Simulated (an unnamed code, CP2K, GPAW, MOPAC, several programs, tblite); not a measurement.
What each method gives for SnS (Cmcm)

A 4-atom cell of SnS started from a crystallographic database, relaxed with r2SCAN+rVV10 in the unnamed code, was computed with several methods. It is orthorhombic, Cmcm (No. 63); a = 4.061 Å, b = 11.579 Å, c = 4.065 Å in the conventional setting, 23.89 Å³ an atom. Sn has 5 S at 2.57–2.89 Å; S has 5 Sn at 2.57–2.89 Å. The values are computed, spin-unpolarised, and not measurements.

```
CELL_PARAMETERS angstrom
2.03032 -5.78955 0.00000
2.03032 5.78955 0.00000
0.00000 0.00000 4.06471
ATOMIC_POSITIONS crystal
Sn 0.87475 0.12525 0.25000
Sn 0.12525 0.87475 0.75000
S 0.65244 0.34756 0.25000
S 0.34756 0.65244 0.75000
```

Gaps and times are for a single point on this cell; volume and bulk modulus come from each method's own relaxation or energy curve at fixed shape, which is too stiff where a cell has free coordinates or axes. Times are rough, from shared hosts (AMD EPYC 9R45 96-Core Processor), and each method has its own mesh and cell size. A double dagger marks a value from a curve with shape and coordinates held. PM6 (MOPAC), PM7 (MOPAC), GFN1-xTB (tblite), GFN2-xTB (tblite) treat a cluster of cells at its zone centre, which samples few k points: where these miss a band edge, the gap comes out too large for that reason alone. Gaps from k meshes are read at a limited set of points (mesh, symmetry points, PBE's band edges), so each method's own least gap may be somewhat smaller. xTB and the PM methods were fitted mostly to molecules, and can miss a solid's gap by electronvolts. Minimal bases can be far off for gaps. Curves at held shape can't give the bulk modulus of a layered or molecular crystal, so none is listed. GLLB-SC's gap includes the derivative discontinuity. d marks a direct gap, i an indirect one (no mark: not told apart), a dash a value that wasn't computed or didn't pass its checks.

| method | kind | gap (eV) | own volume (Å³/atom) | bulk modulus (GPa) | atoms computed | processor time |
| --- | --- | --- | --- | --- | --- | --- |
| light PBE (260 eV and a coarse mesh) | light plane-wave | 0.23 i | – | – | 4 | 0.62 s |
| GFN1-xTB (tblite) | tight binding | 1.98 | – | – | 32 | – |
| PM7 (MOPAC) | semi-empirical | 5.42 | – | – | 32 | – |
| PM6 (MOPAC) | semi-empirical | 4.81 | – | – | 32 | – |
| PBE | semilocal | 0.20 i | – | – | 4 | 2.5 s |
| GFN2-xTB (tblite) | tight binding | 1.75 | – | – | 32 | – |
| PBE/single zeta (GPAW) | small basis | 0.26 i | – | – | 4 | – |
| r2SCAN | semilocal | 0.33 i | – | – | 4 | 7.1 s |
| PBE/SZV (CP2K) | small basis | overlap 0.01 | 24.80‡ | – | 4 | – |
| GLLB-SC (GPAW) | model potential | 0.51 | – | – | 4 | – |
| PBE/DZVP (CP2K) | small basis | 0.14 i | 25.27‡ | – | 4 | – |

Against r2SCAN (0.33 eV) and with closed or daggered gaps left aside, the nearest gap at the points sampled is that of PBE/single zeta (GPAW) (-0.07 eV) and the farthest that of PM7 (MOPAC) (+5.09 eV). r2SCAN is only a yardstick of convenience: semilocal gaps usually lie below measured ones, which GLLB-SC and hybrids aim to mend.

Spin-orbit coupling is left out, which matters wherever the heavy atoms make up the band edges.
